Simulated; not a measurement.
**CeCuSn: relaxation of cell and atoms with PBE+D3(BJ)**

The system is CeCuSn.

```
Ce Sn Cu
1.0
     4.58300    0.00000    0.00000
    -2.29150    3.96899    0.00000
     0.00000    0.00000    7.86500
Ce Sn Cu
2 2 2
Direct
  0.00000 0.00000 0.50000
  0.00000 0.00000 0.00000
  0.66667 0.33333 0.25000
  0.33333 0.66667 0.75000
  0.66667 0.33333 0.75000
  0.33333 0.66667 0.25000
```

- Program: an electronic-structure code
- Task: relaxation of cell and atoms
- Functional: PBE
- Dispersion: D3(BJ)
- Potentials or basis: built-in PAW
- Cutoff: 420 eV (not typed: the program's choice for these potentials)
- k mesh: 7 × 7 × 4
- Occupations: fermi-dirac, width 0.05 eV
- Spin: collinear spin, ferromagnetic start
- Starting moments: [1.0, 1.0, 0.0, 0.0, 0.6, 0.6] μB

```yaml
Relaxed_volume: 22.40 Å³/atom
Relaxed_cell: a = 4.550 Å, b = 4.550 Å, c = 7.497 Å, α = 90.00°, β = 90.00°, γ = 120.00°
Space_group_after_relaxing_to_0.05_Å: P6_3/mmc (No. 194)
Energy_gained_by_relaxing: 16.3 meV/atom
Ionic_steps: 6
Pressure_after_relaxing: 0.0 GPa
Band_gap_on_the_k_mesh: none (metal or under the smearing width)
Net_moment: 1.85 μB per cell
Absolute_moment: 1.99 μB per cell
Site_moments: Ce +0.77; Sn -0.02; Cu +0.02 μB
```

The path:
| step | energy change (eV) | largest force (eV/Å) | volume (Å³) |
| --- | --- | --- | --- |
| 1 | 0.0000 | 0.0000 | 143.06 |
| 2 | -0.0742 | 0.0000 | 131.50 |
| 3 | -0.0975 | 0.0000 | 135.11 |
| 4 | -0.0993 | 0.0000 | 134.69 |
| 5 | -0.0999 | 0.0000 | 134.40 |
| 6 | -0.0979 | 0.0000 | 134.40 |

Final structure:
```
Ce Sn Cu
1.0
     4.54973    0.00000    0.00000
    -2.27487    3.94019    0.00000
     0.00000    0.00000    7.49707
Ce Sn Cu
2 2 2
Direct
  0.00000 0.00000 0.50000
  0.00000 0.00000 0.00000
  0.66667 0.33333 0.25000
  0.33333 0.66667 0.75000
  0.66667 0.33333 0.75000
  0.33333 0.66667 0.25000
```

Levels at points of the mesh, in eV from the Fermi level:
Spin up:
```
            k point  band 44  band 45  band 46  band 47  band 48  band 49
 (0.00, 0.00, 0.00)    -0.28    -0.28    -0.26     0.04     0.04     0.22
(0.00, 0.00, -0.50)    -0.68    -0.23    -0.23     0.09     0.09     0.09
```
Spin down:
| k point | band 41 | band 42 | band 43 | band 44 | band 45 | band 46 | band 47 | band 48 |
| --- | --- | --- | --- | --- | --- | --- | --- | --- |
| (0.00, 0.00, 0.00) | -1.09 | -0.06 | -0.06 | 0.14 | 0.15 | 0.17 | 0.60 | 0.61 |
| (0.00, 0.00, -0.50) | -0.58 | -0.58 | -0.58 | -0.58 | 0.30 | 0.30 | 0.55 | 0.55 |

Wall time 95 s on 2 threads of Intel(R) Xeon(R) Platinum 8488C (Sapphire Rapids), on a shared host, peak memory 0.78 GiB.

Caveat: the magnetic or orbital state may not be the lowest; the plane-wave basis is chosen anew once the cell has moved, so the energies of steps on either side of that aren't comparable; spin-orbit coupling is left out, which moves the levels of the heavy elements; without U or exact exchange the f levels are misplaced, which can close gaps and shift moments and volumes; pairwise dispersion overbinds metals, which lowers pressure and volume. The state reached can hang on the start; a lower one may exist.
